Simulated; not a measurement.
# TaRu (Pm-3m): convergence with k mesh

Aim: find how far k mesh must go before the results for TaRu settle, at PBE. This setting moves, with any that are tied to it; all else stays.

All numbers are computed with an electronic-structure code; they aren't measurements. Logs are shortened: lines on timing, memory, paths and dates and some standing lists are left out, and cuts for length are marked.

## 1. The structure

Symmetry: Pm-3m, No. 221, cubic system. Conventional cell: a = 3.187 Å, b = 3.187 Å, c = 3.187 Å, α = 90.00°, β = 90.00°, γ = 90.00°. Ta (site symmetry m-3m) has 8 Ru at 2.76 Å as nearest neighbours. Ru (site symmetry m-3m) is surrounded by 8 Ta at 2.76 Å.

## 2. With k mesh 3 × 3 × 3

The input, input.yaml:

```yaml
crystal:
  lattice:
    - [3.187, 0.0, 0.0]
    - [0.0, 3.187, 0.0]
    - [0.0, 0.0, 3.187]
  atoms:
    - { symbol: Ta, position: [0.5, 0.5, 0.5] }
    - { symbol: Ru, position: [0.0, 0.0, 0.0] }
hamiltonian:
  xc: pbe
  pseudopotentials: { kind: nc }
kpoints:
  mp_grid: { grid: [3, 3, 3] }
scf:
  occupations: { method: fermi_dirac, width: 0.1 }
output:
  forces: true
  stress: true
  eigenvalues: true
```

Potentials or basis: NC.

Command:

```console
$ dft run input.yaml --threads 2 --pin off --max-ram 5632MiB --backend cpu --events-out ev --progress --plain --runs-dir out
```

What it wrote:

```text
Warning: RAYON_NUM_THREADS=2 ignored (pool sized by the plan → 2); use --threads N
Engine: dft, x86_64-unknown-linux-gnu
Pseudopotentials: kind: nc
Pseudopotential: Ta, nc, valence charge 27, recommended cutoff 1000 eV (normal), Ta.nc.paw
Pseudopotential: Ru, nc, valence charge 16, recommended cutoff 1142.878222 eV (normal), Ru.nc.paw
Functional definition: PBE
  parameter kappa = 0.804
  parameter beta = 0.06672455060314922
  exchange = pbe_x(kappa = kappa, mu = beta*pi^2/3)
  correlation = pbe_c(beta = beta)
Crystal: 2 atoms, lattice volume = 32.370 Å³
Basis set: ecut = 1142.878222 eV, 2897 PW (Γ), exchange–correlation on 72×72×72 points (8 copies of the dense FFT grid, shifted against one another)
Bands: 26, of which v1, the nominal top of the filled ones, is band 22 counted from 1 (21 counted from 0)
Symmetry: 48 space group operations
Space group: Pm-3m (ITA 221), of the structure as read, at distance tolerance 3.2e-5 Å
k-points: 4 of 27
Non-local potential: Ta, projectors of the file, l = 0: 2, l = 1: 2, l = 2: 2, l = 3: 2
Non-local potential: Ru, projectors of the file, l = 0: 2, l = 1: 2, l = 2: 2
Initial density: superposition of atomic densities (chi_scale 0.1, normalization cell, long waves kept (reshape's long-wave potential 0.00 eV rms))
Initial wavefunctions: pseudopotential atomic-orbital guess
Functional: x = pbe(κ = 0.804, μ = 0.2195149727645171), c = pbe(β = 0.06672455060314922)
SCF iter   1: F=—  HF=-10824.611781 eV  |F-HF|=—  |Δ(HF+E_count)|=         —  Δρ=3.07e-1  dr2=5.22e1  ethr=3.10e-3  ⟨swp⟩=5.8  Hψ=437  notcnv=0
preconditioner: auto → Resta (q_TF=auto, 2.861 Å⁻¹)  ε∞=4.1  [insulator: Δε(μ)=0.398 eV  Ē_g=23.062 eV  σ=0.100 eV  W_gap=0.58  n_scr=18 (ndim 8)  ℏωp=40.8 eV  f_vac=0.000  D(μ)=2.42/eV (n_scr^D=26)  ε∞_Penn≈4.1]
SCF iter   2: F=—  HF=-10823.916598 eV  |F-HF|=—  |Δ(HF+E_count)|=   6.95e-1  Δρ=2.46e-1  dr2=3.23e1  ethr=3.10e-3  ⟨swp⟩=5.5  Hψ=340  notcnv=0  defer=1
SCF iter   3: F=—  HF=-10818.652581 eV  |F-HF|=—  |Δ(HF+E_count)|=    5.26e0  Δρ=4.62e-2  dr2=1.02e0  ethr=3.10e-3  ⟨swp⟩=3.8  Hψ=252  notcnv=0  defer=1
SCF iter   4: F=—  HF=-10818.495146 eV  |F-HF|=—  |Δ(HF+E_count)|=   1.57e-1  Δρ=2.51e-2  dr2=2.38e-1  ethr=2.38e-3  ⟨swp⟩=2.0  Hψ=147  notcnv=0
SCF iter   5: F=—  HF=-10818.440314 eV  |F-HF|=—  |Δ(HF+E_count)|=   5.48e-2  Δρ=2.13e-3  dr2=3.57e-4  ethr=5.54e-4  ⟨swp⟩=2.0  Hψ=147  notcnv=0
SCF iter   6: F=—  HF=-10818.440306 eV  |F-HF|=—  |Δ(HF+E_count)|=   7.50e-6  Δρ=7.88e-4  dr2=1.25e-4  ethr=8.29e-7  ⟨swp⟩=2.5  Hψ=197  notcnv=0
SCF iter   7: F=—  HF=-10818.440346 eV  |F-HF|=—  |Δ(HF+E_count)|=   3.99e-5  Δρ=5.72e-4  dr2=1.87e-4  ethr=2.90e-7  ⟨swp⟩=1.8  Hψ=124  notcnv=0
SCF iter   8: F=—  HF=-10818.440306 eV  |F-HF|=—  |Δ(HF+E_count)|=   4.04e-5  Δρ=2.69e-4  dr2=4.23e-5  ethr=2.90e-7  ⟨swp⟩=1.5  Hψ=106  notcnv=0
SCF iter   9: F=—  HF=-10818.440293 eV  |F-HF|=—  |Δ(HF+E_count)|=   1.31e-5  Δρ=9.60e-5  dr2=5.43e-6  ethr=9.83e-8  ⟨swp⟩=1.5  Hψ=106  notcnv=0
SCF iter  10: F=-10818.440292 eV  HF=-10818.440292 eV  |F-HF|=9.55e-9  |Δ(HF+E_count)|=   9.35e-7  Δρ=7.23e-6  dr2=1.18e-8  ethr=2.33e-10  ⟨swp⟩=6.0  Hψ=604  notcnv=0
SCF 1 converged in 10 iterations: F = -10818.440292 eV  dr2 = 1.18e-8
SCF converged after 10 iterations
Free energy (F): -10818.440292 eV
Harris-Foulkes:  -10818.440292 eV  (|F-HF|=9.55e-9)
Internal energy: -10818.374764 eV  (E = F + TS)
E sigma→0 (E₀):  -10818.407528 eV
Entropy (-TS):   -0.065527 eV (-32.764 meV/atom)
Fermi energy:    25.646010 eV
--- Per-component energies (eV) ---
  E_band       = 16.980180
  E_kinetic    = 4441.639128
  E_local      = -6490.349240  (includes V_loc(G=0)·N_el)
  E_nonlocal   = -1346.580431
  E_hartree    = 2259.821623
  E_xc         = -1803.966782
  E_vxc        = -1107.378723  (∫ρ·V_xc dr)
  E_ewald      = -7878.939062
  E_smearing   = -0.065527  (= −TS)
  E_closure    = 0.000000  (closes the sum)
  Σ components = -10818.440292   (vs F -10818.440292, Δ=0.00e0)
--- Forces (eV/Å), atoms counted from 1 ---
  atom   1  Ta     0.00000000     0.00000000     0.00000000
  atom   2  Ru    -0.00000000     0.00000000    -0.00000000
  max |Σ_I F_I| component: 4.89e-28 eV/Å
--- Stress (GPa, compression-positive) ---
       -5.060925       0.000000       0.000000
        0.000000      -5.060925       0.000000
        0.000000       0.000000      -5.060925
  P = ⅓ Tr σ = -5.0609 GPa (-50.609 kbar)
--- Band table (eV) ---
  k-point 0: bands = ["-47.5574", "-42.9849", "-17.5282", "-17.5282", "-17.5282", "-9.3208", "-9.3208", "-9.3208", "5.1626", "5.1626", "5.1626", "5.1627", "5.1627", "5.1627", "5.1761", "16.9018", "19.8627", "19.8627", "23.3151", "23.3151", "23.3151", "26.6444", "26.6444", "29.6526", "29.6526", "29.6526"]
  k-point 1: bands = ["-47.5511", "-42.9785", "-17.5948", "-17.5150", "-17.5150", "-9.5610", "-9.3204", "-9.3204", "5.1478", "5.1581", "5.1614", "5.1614", "5.1710", "5.1710", "5.1725", "19.0337", "21.0149", "21.0876", "23.2578", "23.2578", "23.9740", "24.4973", "26.3866", "26.3866", "26.9355", "28.4159"]
  k-point 2: bands = ["-47.5459", "-42.9698", "-17.6038", "-17.5932", "-17.5063", "-9.5304", "-9.5028", "-9.3034", "5.1494", "5.1507", "5.1658", "5.1666", "5.1682", "5.1726", "5.1731", "19.6323", "20.4833", "22.0290", "22.6522", "22.9303", "23.6395", "25.5998", "26.4012", "26.8440", "28.0210", "29.7944"]
  k-point 3: bands = ["-47.5410", "-42.9607", "-17.5889", "-17.5850", "-17.5850", "-9.5131", "-9.5131", "-9.5032", "5.1544", "5.1547", "5.1547", "5.1702", "5.1709", "5.1709", "5.1717", "21.0545", "21.8454", "21.8454", "21.8777", "22.5452", "22.5452", "26.1318", "26.1318", "28.2026", "28.2026", "30.4933"]
```

It took 1.3 s on 2 threads of Intel Xeon at 2.50GHz (Skylake/Cascade Lake), shared host; peak memory 0.28 GiB.

What came out:

```yaml
Free_energy: -10818.4403 eV
Pressure: -5.1 GPa
Band_gap_on_the_k_mesh: none (metal or under the smearing width)
```

## 3. With k mesh 4 × 4 × 4

Changes to input.yaml since step 2:

```diff
@@ -12,3 +12,3 @@
 kpoints:
-  mp_grid: { grid: [3, 3, 3] }
+  mp_grid: { grid: [4, 4, 4] }
 scf:
```

Potentials or basis: NC.

Command:

```console
$ dft run input.yaml --threads 2 --pin off --max-ram 5632MiB --backend cpu --events-out ev --progress --plain --runs-dir out
```

Run time: 2 s. Hardware: 2 threads of Intel Xeon at 2.50GHz (Skylake/Cascade Lake), shared host; peak memory 0.3 GiB.

Results:

- Free energy: -10818.0322 eV
- Pressure: -2.1 GPa
- Band gap on the k mesh: none (metal or under the smearing width)

## 4. With k mesh 5 × 5 × 5

Changes to input.yaml since step 3:

```diff
@@ -12,3 +12,3 @@
 kpoints:
-  mp_grid: { grid: [4, 4, 4] }
+  mp_grid: { grid: [5, 5, 5] }
 scf:
```

Command:

```console
$ dft run input.yaml --threads 2 --pin off --max-ram 5632MiB --backend cpu --events-out ev --progress --plain --runs-dir out
```

Wall time 1.7 s (2 threads of Intel Xeon at 2.50GHz (Skylake/Cascade Lake), shared host); peak memory 0.3 GiB.

Results:

```
Free energy            : -10818.1467 eV
Pressure               : -3.1 GPa
Band gap on the k mesh : none (metal or under the smearing width)
```

## 5. With k mesh 6 × 6 × 6

Changes to input.yaml since step 4:

```diff
@@ -12,3 +12,3 @@
 kpoints:
-  mp_grid: { grid: [5, 5, 5] }
+  mp_grid: { grid: [6, 6, 6] }
 scf:
```

Command:

```console
$ dft run input.yaml --threads 2 --pin off --max-ram 5632MiB --backend cpu --events-out ev --progress --plain --runs-dir out
```

It took 3.6 s on 2 threads of Intel Xeon at 2.50GHz (Skylake/Cascade Lake), shared host; peak memory 0.33 GiB.

Results:

```yaml
Free_energy: -10818.1226 eV
Pressure: -2.6 GPa
Band_gap_on_the_k_mesh: none (metal or under the smearing width)
```

## 6. With k mesh 8 × 8 × 8

Changes to input.yaml since step 5:

```diff
@@ -12,3 +12,3 @@
 kpoints:
-  mp_grid: { grid: [6, 6, 6] }
+  mp_grid: { grid: [8, 8, 8] }
 scf:
```

Potentials or basis: NC.

Command:

```console
$ dft run input.yaml --threads 2 --pin off --max-ram 5632MiB --backend cpu --events-out ev --progress --plain --runs-dir out
```

Run time: 5.6 s. Hardware: 2 threads of Intel Xeon at 2.50GHz (Skylake/Cascade Lake), shared host; peak memory 0.36 GiB.

The run converged. Its results:

```
Free energy            : -10818.1188 eV
Pressure               : -2.4 GPa
Band gap on the k mesh : none (metal or under the smearing width)
```

## 7. With k mesh 9 × 9 × 9

Changes to input.yaml since step 6:

```diff
@@ -12,3 +12,3 @@
 kpoints:
-  mp_grid: { grid: [8, 8, 8] }
+  mp_grid: { grid: [9, 9, 9] }
 scf:
```

Command:

```console
$ dft run input.yaml --threads 2 --pin off --max-ram 5632MiB --backend cpu --events-out ev --progress --plain --runs-dir out
```

Wall time 5.4 s (2 threads of Intel Xeon at 2.50GHz (Skylake/Cascade Lake), shared host); peak memory 0.36 GiB.

Results (log left out):

```yaml
Free_energy: -10818.1183 eV
Pressure: -2.6 GPa
Band_gap_on_the_k_mesh: none (metal or under the smearing width)
```

## 8. With k mesh 11 × 11 × 11

Changes to input.yaml since step 7:

```diff
@@ -12,3 +12,3 @@
 kpoints:
-  mp_grid: { grid: [9, 9, 9] }
+  mp_grid: { grid: [11, 11, 11] }
 scf:
```

Command:

```console
$ dft run input.yaml --threads 2 --pin off --max-ram 5632MiB --backend cpu --events-out ev --progress --plain --runs-dir out
```

It took 8.8 s on 2 threads of Intel Xeon at 2.50GHz (Skylake/Cascade Lake), shared host; peak memory 0.4 GiB.

Results (log left out):

```yaml
Free_energy: -10818.1216 eV
Pressure: -2.7 GPa
Band_gap_on_the_k_mesh: none (metal or under the smearing width)
```

## 9. With k mesh 14 × 14 × 14

Changes to input.yaml since step 8:

```diff
@@ -12,3 +12,3 @@
 kpoints:
-  mp_grid: { grid: [11, 11, 11] }
+  mp_grid: { grid: [14, 14, 14] }
 scf:
```

Potentials or basis: NC.

Command:

```console
$ dft run input.yaml --threads 2 --pin off --max-ram 5632MiB --backend cpu --events-out ev --progress --plain --runs-dir out
```

It took 18 s on 2 threads of Intel Xeon at 2.50GHz (Skylake/Cascade Lake), shared host; peak memory 0.5 GiB.

The run converged. Its results:

```
Free energy            : -10818.1187 eV
Pressure               : -2.6 GPa
Band gap on the k mesh : none (metal or under the smearing width)
```

## 10. Result

| k mesh | energy less the tightest run, at zero smearing (meV/atom) | pressure (GPa) | SCF cycles | CPU time (s) | peak memory (GiB) |
| --- | --- | --- | --- | --- | --- |
| 3 × 3 × 3 | -168.32 | -5.06 | 10 | 2.2 | 0.28 |
| 4 × 4 × 4 | 50.20 | -2.12 | 11 | 3.6 | 0.3 |
| 5 × 5 × 5 | -15.46 | -3.11 | 9 | 3.1 | 0.3 |
| 6 × 6 × 6 | -3.77 | -2.62 | 9 | 6.7 | 0.33 |
| 8 × 8 × 8 | -0.65 | -2.40 | 10 | 11 | 0.36 |
| 9 × 9 × 9 | 0.83 | -2.62 | 10 | 10 | 0.36 |
| 11 × 11 × 11 | -2.07 | -2.68 | 10 | 17 | 0.4 |
| 14 × 14 × 14 | 0.00 | -2.64 | 10 | 36 | 0.5 |

Against the tightest run, the pressure stays within 0.1 GPa from 9 × 9 × 9 on. Not settled before the last step: the energy (to 1 meV/atom). Meshes of other sizes hit other points, so gaps and Fermi surfaces needn't settle smoothly. The tightest run that finished is the yardstick and may itself not be fully converged.
